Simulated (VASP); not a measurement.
A run of VASP 6.6.1:

File INCAR:

```
SYSTEM = GaP
PREC = Accurate
ENCUT = 600
EDIFF = 1E-7
ISMEAR = 0
SIGMA = 0.03
LREAL = .False.
LASPH = .True.
NELM = 80
ALGO = Normal
ISIF = 3
LWAVE = .False.
LCHARG = .False.
GGA = PS
IBRION = 2
NSW = 90
EDIFFG = -0.005
LATTICE_CONSTRAINTS = .FALSE. .FALSE. .TRUE.
```

Contents of KPOINTS:

```
Automatic mesh
0
Gamma
  18 18 18
  0 0 0
```

Contents of POSCAR:

```
GaP                                     
1.0
    3.8688682900      0.0000000000      0.0000000000
    0.0000000000      5.4714060000      0.0000000000
    1.9344341400     -2.7357030000      1.9159863791
  Ga              P             
     1     1
Direct
     0.0000000000000000    0.0006446709512971    0.0000000000000000
     0.5000000000000000    0.2493553290487029    0.0000000000000000
```

Potentials or basis: VASP PAW PBE potentials, release 64 (Ga_d, P).

The run is started by

```sh
$ cat potpaw_PBE.64/Ga_d/POTCAR potpaw_PBE.64/P/POTCAR > POTCAR
$ mpirun -np 1 vasp_std > vasp.out
```

Hardware: 1 thread of Intel(R) Xeon(R) 6975P-C (Granite Rapids) (shared host).

Question: Estimate the wall time of this run.

Answer: Wall time 4 min on 1 thread of Intel(R) Xeon(R) 6975P-C (Granite Rapids), on a shared host, peak memory 0.71 GiB. Counts: scf iterations 14, k points 865, ion steps 1.
